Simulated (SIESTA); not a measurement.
BPO4:

```
P O B
1.0
    -2.16600    2.16600    3.32000
     2.16600   -2.16600    3.32000
     2.16600    2.16600   -3.32000
P O B
1 4 1
Direct
  0.00000 0.00000 0.00000
  0.00700 0.60900 0.87800
  0.87100 0.99300 0.60200
  0.73100 0.12900 0.12200
  0.39100 0.26900 0.39800
  0.75000 0.25000 0.50000
```

Program: SIESTA 5.4.2. Alike in all runs: no spin polarisation; cell as given; k mesh 9 × 9 × 9; smearing fermi-dirac 0.05 eV; grid cutoff 800 Ry; energy shift 0.003 Ry.

Q: Order these runs on this cell by their pressure, lowest first.
A. level PBEsol; potentials or basis PseudoDojo 0.4 standard (PBEsol files), DZP (energy shift 0.003 Ry)
B. level LDA; potentials or basis PseudoDojo 0.4 standard (LDA files), DZP (energy shift 0.003 Ry)
C. level PBE; potentials or basis PseudoDojo 0.4 standard (PBE files), DZP (energy shift 0.003 Ry)

A: B (0.2 GPa), A (6.2 GPa), C (10.0 GPa).

Caveats: the basis of atomic orbitals isn't converged, which shifts pressures, moduli and gaps.

Time and hardware: 3 timed runs behind this (inputs of 6 atoms) took 81 s to 1.7 min of wall time each, on one thread of Arm Neoverse V1 or Arm Neoverse V2. The hosts were shared with other jobs.
